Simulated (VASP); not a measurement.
# RbCl: single point with r2SCAN0+D4

Crystal: RbCl.

```
CELL_PARAMETERS angstrom
0.03911 3.29766 3.26216
3.32130 0.02942 3.27184
3.30844 3.29449 0.04228
ATOMIC_POSITIONS crystal
Rb 0.00000 0.00000 0.00000
Cl 0.50000 0.50000 0.50000
```

The cell isn't the ideal one: cell strained at random at fixed volume.

- Program: VASP 6.6.1
- Task: single point
- Functional: r2SCAN0
- Dispersion: D4
- Potentials or basis: VASP PAW PBE potentials, release 54 (Rb_pv, Cl)
- Cutoff: 500 eV
- k mesh: 4 × 4 × 4
- Occupations: fermi-dirac, width 0.02 eV
- Spin: no spin polarisation

| Item | Value |
| --- | --- |
| Pressure | 0.5 GPa |
| Band gap on the k mesh | 7.36 eV, direct |
| Dispersion energy per atom | -0.051 eV |

Stress tensor (GPa, compression positive):
```
 0.19 -0.04 -0.07
-0.04  0.37 -0.05
-0.07 -0.05  0.89
```

Levels at points of the mesh, in eV from the valence-band top:
| k point | band 5 | band 6 | band 7 | band 8 | band 9 | band 10 |
| --- | --- | --- | --- | --- | --- | --- |
| (0.00, 0.00, 0.00) | -0.04 | -0.02 | 0.00 | 7.36 | 10.41 | 10.53 |
| (0.50, 0.00, 0.00) | -0.96 | -0.42 | -0.39 | 10.06 | 10.48 | 12.94 |
| (0.00, 0.50, 0.00) | -0.96 | -0.41 | -0.38 | 10.06 | 10.46 | 12.93 |
| (0.50, 0.50, 0.00) | -0.35 | -0.15 | -0.14 | 8.43 | 10.82 | 12.21 |
| (0.00, 0.00, 0.50) | -0.96 | -0.42 | -0.39 | 10.06 | 10.48 | 12.98 |
| (0.50, 0.00, 0.50) | -0.38 | -0.15 | -0.11 | 8.45 | 10.81 | 12.16 |
| (0.00, 0.50, 0.50) | -0.39 | -0.14 | -0.11 | 8.46 | 10.80 | 12.14 |
| (0.50, 0.50, 0.50) | -0.96 | -0.37 | -0.36 | 10.05 | 10.40 | 12.94 |

It took 16 min on 1 thread of AMD EPYC 9R45 (Zen 5), on a shared host, peak memory 0.2 GiB.

Caveat: the PAW data sets were made with another functional, which shifts forces and pressure a little.
